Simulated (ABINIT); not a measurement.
# Au (Fm-3m) in ABINIT: further runs

Aim: see how the results for Au move with the level of theory and the settings. Levels: BLYP, r2SCAN, LDA. Tasks: equation of state, band structure.

Everything below comes from runs of ABINIT 10.8.3 (patched build). Logs are shortened: lines on timing, memory, paths and dates and some standing lists are left out, and cuts for length are marked. The log counts tension as positive stress, the text compression.

## (1) The crystal as given

Symmetry: Fm-3m, No. 225, cubic system. Conventional cell: a = 4.070 Å, b = 4.070 Å, c = 4.070 Å, α = 90.00°, β = 90.00°, γ = 90.00°. Au (site symmetry m-3m) has 12 Au at 2.88 Å as nearest neighbours.

## (2) Equation of state, BLYP

The input, run.abi:

```
# Datasets: one volume each
ndtset 7
getwfk -1
scalecart1 3*0.9795861087
scalecart2 3*0.9864848297
scalecart3 3*0.9932883884
scalecart4 3*1.0000000000
scalecart5 3*1.0066227096
scalecart6 3*1.0131594038
scalecart7 3*1.0196128224

# Pseudopotentials
pp_dirpath "./"
pseudos "Au.GGA_PBE-JTH.xml"

# Structure
acell 2.8779245994 2.8779245994 2.8779245994 Angstrom
rprim
     0.0000000000     0.7071067812     0.7071067812
     0.7071067812     0.0000000000     0.7071067812
     0.7071067812     0.7071067812     0.0000000000
ntypat 1
znucl 79
natom 1
typat 1
xred
     0.0000000000     0.0000000000     0.0000000000

# Plane-wave basis
ecut 25.0
pawecutdg 47.0

# k points
kptopt 1
ngkpt 11 11 11
nshiftk 1
shiftk 0.0 0.0 0.0

# Exchange and correlation
ixc -106131

# Bands and occupations
nband 10
occopt 3
tsmear 0.05 eV

# SCF cycle
nstep 100
tolvrs 1.0e-9

# Output
iomode 3
prtwf 1
prtden 0
prteig 0
prtebands 0
enunit 2
```

Potentials or basis: JTH PAW PBE v2.0.

The run is started by

```
> abinit run.abi > log 2>&1
```

run.abo:

```text
.Version 10.8.3 of ABINIT
 DATASET    1 : space group Fm -3 m (#225); Bravais cF (face-center cubic)
================================================================================
 Values of the parameters that define the memory need for DATASET  1.
     intxc =       0    ionmov =       0      iscf =      17    lmnmax =      18
     lnmax =       6     mgfft =      24  mpssoang =       3    mqgrid =    3001
     natom =       1  nloc_mem =       2    nspden =       1   nspinor =       1
    nsppol =       1      nsym =      48    n1xccc =       1    ntypat =       1
    occopt =       3   xclevel =       2
       mpw =         649          nfft =       13824          nkpt =          56
 PAW method is used; the additional fine FFT grid is defined by:
   mgfftf=        36    nfftf =     46656
================================================================================
================================================================================
[... 71 lines left out ...]
 DATASET    7 : space group Fm -3 m (#225); Bravais cF (face-center cubic)
================================================================================
 Values of the parameters that define the memory need for DATASET  7.
     intxc =       0    ionmov =       0      iscf =      17    lmnmax =      18
     lnmax =       6     mgfft =      27  mpssoang =       3    mqgrid =    3001
     natom =       1  nloc_mem =       2    nspden =       1   nspinor =       1
    nsppol =       1      nsym =      48    n1xccc =       1    ntypat =       1
    occopt =       3   xclevel =       2
       mpw =         736          nfft =       19683          nkpt =          56
 PAW method is used; the additional fine FFT grid is defined by:
   mgfftf=        36    nfftf =     46656
================================================================================
================================================================================

--------------------------------------------------------------------------------
------------- Echo of variables that govern the present computation ------------
--------------------------------------------------------------------------------
 -outvars: echo values of preprocessed input variables --------
            acell      5.4384893039E+00  5.4384893039E+00  5.4384893039E+00 Bohr
              amu      1.96966540E+02
             ecut      2.50000000E+01 Hartree
           enunit           2
           getwfk          -1
                       outvar_i_n : Printing only first  50 k-points.
              ixc     -106131
           jdtset        1    2    3    4    5    6    7
                       outvar_i_n : Printing only first  50 k-points.
         kptrlatt       11    0    0      0   11    0      0    0   11
          kptrlen1     5.86021543E+01
          kptrlen2     5.90148591E+01
          kptrlen3     5.94218710E+01
          kptrlen4     5.98233823E+01
          kptrlen5     6.02195752E+01
          kptrlen6     6.06106224E+01
          kptrlen7     6.09966877E+01
            natom           1
[... 39 lines left out ...]
            rprim7     0.0000000000E+00  7.2097514092E-01  7.2097514092E-01
                       7.2097514092E-01  0.0000000000E+00  7.2097514092E-01
                       7.2097514092E-01  7.2097514092E-01  0.0000000000E+00
          spgroup         225
           tolvrs      1.00000000E-09
           tsmear      1.83746611E-03 Hartree
            typat      1
           useylm           1
                       outvars : Printing only first  50 k-points.
            znucl       79.00000

================================================================================

 chkinp: Checking input parameters for consistency, jdtset=   1.

 chkinp: Checking input parameters for consistency, jdtset=   2.
[... 36 lines left out ...]
 getcut: wavevector=  0.0000  0.0000  0.0000  ngfft=  36  36  36
         ecut(hartree)=     47.000   => boxcut(ratio)=   2.18961

--- Pseudopotential description ------------------------------------------------
- pspini: atom type   1  psp file is ./Au.GGA_PBE-JTH.xml
 Pseudopotential format is: paw10
 basis_size (lnmax)=  6 (lmn_size= 18), orbitals=   0   0   1   1   2   2
 Spheres core radius: rc_sph= 2.50869560
 Shapefunction is SIN type: shapef(r)=[sin(pi*r/rshp)/(pi*r/rshp)]**2
 Radius for shape functions =  2.26305713
 Compensation charge density is not taken into account in XC energy/potential

   3.87212569E+02                                ecore*ucvol(ha*bohr**3)
--------------------------------------------------------------------------------

[... 1253 lines left out ...]
-Cartesian components of stress tensor (GPa)         [Pressure=  1.1419E+01 GPa]
- sigma(1 1)= -1.14186908E+01  sigma(3 2)=  0.00000000E+00
- sigma(2 2)= -1.14186908E+01  sigma(3 1)=  0.00000000E+00
- sigma(3 3)= -1.14186908E+01  sigma(2 1)=  0.00000000E+00

== END DATASET(S) ==============================================================
================================================================================

 -outvars: echo values of variables after computation  --------
            acell      5.4384893039E+00  5.4384893039E+00  5.4384893039E+00 Bohr
           etotal1    -3.4051364039E+01
           etotal2    -3.4054176158E+01
           etotal3    -3.4056535278E+01
           etotal4    -3.4058493446E+01
           etotal5    -3.4060097235E+01
           etotal6    -3.4061388111E+01
           etotal7    -3.4062400388E+01
            fcart1    -0.0000000000E+00 -0.0000000000E+00 -0.0000000000E+00
            fcart2    -0.0000000000E+00 -0.0000000000E+00 -0.0000000000E+00
            fcart3    -0.0000000000E+00 -0.0000000000E+00 -0.0000000000E+00
            fcart4    -0.0000000000E+00 -0.0000000000E+00 -0.0000000000E+00
            fcart5    -0.0000000000E+00 -0.0000000000E+00 -0.0000000000E+00
            fcart6    -0.0000000000E+00 -0.0000000000E+00 -0.0000000000E+00
            fcart7    -0.0000000000E+00 -0.0000000000E+00 -0.0000000000E+00
            rprim1     0.0000000000E+00  6.9267198023E-01  6.9267198023E-01
                       6.9267198023E-01  0.0000000000E+00  6.9267198023E-01
                       6.9267198023E-01  6.9267198023E-01  0.0000000000E+00
[... 17 lines left out ...]
                       7.2097514092E-01  7.2097514092E-01  0.0000000000E+00
           strten1    -1.3425234926E-03 -1.3425234926E-03 -1.3425234926E-03
                       0.0000000000E+00  0.0000000000E+00  0.0000000000E+00
           strten2    -1.1320967055E-03 -1.1320967055E-03 -1.1320967055E-03
                       0.0000000000E+00  0.0000000000E+00  0.0000000000E+00
           strten3    -9.4462026345E-04 -9.4462026345E-04 -9.4462026345E-04
                       0.0000000000E+00  0.0000000000E+00  0.0000000000E+00
           strten4    -7.7906192945E-04 -7.7906192945E-04 -7.7906192945E-04
                       0.0000000000E+00  0.0000000000E+00  0.0000000000E+00
           strten5    -6.3302539563E-04 -6.3302539563E-04 -6.3302539563E-04
                       0.0000000000E+00  0.0000000000E+00  0.0000000000E+00
           strten6    -5.0327631709E-04 -5.0327631709E-04 -5.0327631709E-04
                       0.0000000000E+00  0.0000000000E+00  0.0000000000E+00
           strten7    -3.8811341251E-04 -3.8811341251E-04 -3.8811341251E-04
                       0.0000000000E+00  0.0000000000E+00  0.0000000000E+00
 Calculation completed.
```

Wall time 2.1 min (1 thread of Arm Neoverse V1, shared host); peak memory 0.15 GiB.

Results:

| Property | Result |
| --- | --- |
| Equilibrium volume | 19.47 Å³/atom (rough: see the caveat) |
| Bulk modulus | 102 GPa (rough) |

Energy against volume, from the lowest point:
```
volume (Å³/atom)  energy (meV/atom)
          15.843             300.31
          16.181             223.79
          16.518             159.60
          16.855             106.31
          17.192              62.67
          17.529              27.55
          17.866               0.00
```

Caveat: pressures at fixed basis lie under the slope of the energies; the minimum lies near or beyond the end of the volumes run; the PAW data sets were made with another functional, which shifts forces and pressure a little. Spin-orbit coupling is left out, which matters for the levels of Au.

(Continued in part 2 of 2.)
